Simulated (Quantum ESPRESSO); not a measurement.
Crystal: BaFeO3.

```
Ba Fe O
1.0
     4.02000    0.00000    0.00000
     0.00000    4.02000    0.00000
     0.00000    0.00000    4.02000
Ba Fe O
1 1 3
Direct
  0.00000 0.00000 0.00000
  0.50000 0.50000 0.50000
  0.50000 0.00000 0.50000
  0.00000 0.50000 0.50000
  0.50000 0.50000 0.00000
```

Base run:

* Program: Quantum ESPRESSO 7.5
* Functional: PBEsol
* Potentials or basis: GBRV 1.5 PBEsol
* Cutoff: 762 eV
* Density cutoff: 6095 eV
* k mesh: 5 × 5 × 5
* Occupations: fermi-dirac, width 0.05 eV
* Spin: collinear spin, ferromagnetic start
* Starting moments: [0.0, 3.0, 0.0, 0.0, 0.0] μB

Its results: band gap on the k mesh none (metal or under the smearing width); pressure -11.6 GPa.

**Question.** After a change of settings the same cell gave: band gap on the k mesh none (metal or under the smearing width); pressure -17.1 GPa. Which change was it?
A. spin from collinear spin, ferromagnetic start to non-collinear spin, random start; moments at the start from [0.0, 3.0, 0.0, 0.0, 0.0] to [-0.0, -0.0, -0.0, 1.17, 0.94, 2.5, 0.0,
B. spin from collinear spin, ferromagnetic start to collinear spin, random start; moments at the start from [0.0, 3.0, 0.0, 0.0, 0.0] to [0.0, -2.92, 0.0, 0.0, 0.0]
C. spin from collinear spin, ferromagnetic start to no spin polarisation

**Answer.** C.

Caveats: semilocal functionals often make such compounds metallic where correlation or magnetic order opens a gap, which also shifts bond lengths; a cell with one magnetic atom can't hold antiferromagnetic order, which such compounds often take (some runs).

Time and hardware: 4 timed runs behind this (PBEsol single point; inputs of 5 atoms) took 21 s to 5.2 min of wall time each, on 2 MPI ranks of Arm Neoverse V2. The hosts were shared, so the times are rough.
